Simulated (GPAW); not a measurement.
Crystal: HgS.

```xyz
2
Lattice="0.0000 2.9259 2.9259 2.9259 0.0000 2.9259 2.9259 2.9259 0.0000" Properties=species:S:1:pos:R:3 pbc="T T T"
Hg    0.0000    0.0000    0.0000
S     4.3888    4.3888    4.3888
```

Measurements of this composition are mostly on another form, of space group No. 152.

- Program: GPAW 26.7.0
- Task: single point
- Functional: PBE
- Potentials or basis: GPAW PAW data sets (gpaw-data 1.2.1)
- Cutoff: 600 eV
- Basis: pw
- k mesh: 8 × 8 × 8
- Occupations: fermi-dirac, width 0.05 eV
- Spin: no spin polarisation

On this cell: pressure 4.8 GPa; largest force zero by symmetry; band gap on the k mesh none (metal or under the smearing width).

The same run follows on a disturbed copy (atoms moved at random, drawn with an rms of 0.05 Å):

```
Hg S
1.0
     0.00000    2.92585    2.92585
     2.92585    0.00000    2.92585
     2.92585    2.92585    0.00000
Hg S
1 1
Cartesian
  -0.0273 -0.0091 0.0143
  4.4087 4.4046 4.3639
```

What does the disturbed cell give?

The energy (extrapolated to zero smearing) moves by +3.6 meV/atom; pressure 4.9 GPa; largest force 0.211 eV/Å; band gap on the k mesh none (metal or under the smearing width).

Forces on the atoms (eV/Å):
```
Hg   0.158  0.061 -0.126
S   -0.158 -0.061  0.126
```

Stress tensor (GPa, compression positive):
```
 4.86 -0.75  0.40
-0.75  4.92  0.93
 0.40  0.93  4.88
```

Timing: of two timed runs behind this (PBE single point; inputs of 2 atoms), the shorter took 15 s of wall time and the longer 2.7 min, on one thread of Arm Neoverse V1 or Intel Xeon Platinum 8488C (Sapphire Rapids). The hosts were shared, so the times are rough.
